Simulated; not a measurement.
Structure: a 10-atom cell of CdCO3 started from a crystallographic database, at its r2SCAN minimum. It is trigonal, R-3c (No. 167); conventional cell a = 4.945 Å, c = 16.300 Å, 11.50 Å³ an atom. Cd has 6 O at 2.30 Å; C has 3 O at 1.29 Å; O has 1 C at 1.29 Å and 2 Cd at 2.30 Å.

The questions ask for values computed with a PAW code on this geometry. The values are computed, spin-unpolarised, and not measurements.

**Question.** Is there a gap with LDA, and of what kind?

**Answer.** The LDA gap is indirect, 2.69 eV (F to Γ), below the direct gap of 3.65 eV at Γ.

**Question.** What does PBE give for the gap (6×6×6 mesh)?

**Answer.** PBE gives an indirect gap of 2.88 eV, from F to Γ; the least direct gap is 3.83 eV at Γ. The gap differs by +0.19 eV from LDA's.

**Question.** Estimate the gap with r2SCAN on 6×6×6.

**Answer.** r2SCAN gives an indirect gap of 3.46 eV, from F to Γ; the least direct gap is 4.39 eV at Γ. The gap differs by +0.77 eV from LDA's.

**Question.** How does the gap change from LDA to DDH-PBE0 (4×4×4)?

**Answer.** With DDH-PBE0 the valence top lies at F and the conduction bottom at Γ, 6.02 eV higher; the smallest vertical gap, at Γ, is 6.88 eV. The share of exact exchange is 0.299. The gap differs by +3.33 eV from LDA's.

**Question.** What does PBE0 give for the gap (4×4×4 mesh)?

**Answer.** PBE0 gives an indirect gap of 5.49 eV, from F to Γ; the least direct gap is 6.37 eV at Γ. The gap differs by +2.80 eV from LDA's.

**Question.** What are ε∞ and the Born charges with r2SCAN?

**Answer.** ε∞: 3.39 along x and y, 2.62 along z. Born charges, averaged over directions: Cd +2.53, C +2.34, O -1.62 e.

**Question.** How do the levels compare, in gap and in cost?

**Answer.** r2SCAN covers 31 % of the step from PBE to HSE06, while HSE06 needs about 13 times r2SCAN's cost (on a coarser mesh). Among these functionals the gap stays indirect.

Spin-orbit coupling is left out.

The meshes of the hybrids are coarse, so their gaps aren't converged to the digits shown.

The PAW potentials are those of the set soft_1; totals can't be set beside those of other sets.

Set aside, since their points miss a band edge that the other levels read or their mesh is too coarse: LC-ωPBE.

Time and hardware: 10 timed runs behind this (inputs of 10 atoms) took 2.7 s to 2.2 min of wall time each (median 33 s), on 4 threads of Intel Xeon 6975P-C (Granite Rapids). For example: LDA single point, 2.7 s; PBE band structure, 4.2 s; r2SCAN single point, 5.7 s; r2SCAN relaxation, 18 s; HSE06 single point, 71 s; PBE0 single point, 82 s. Launch command: `dft run input.yaml --threads 4 --pin off --max-ram 7372MiB --backend cpu --events-out ev --progress --plain --runs-dir out`. The times give a sense of scale, and aren't a controlled comparison. The hosts were shared, and the program was a development build.
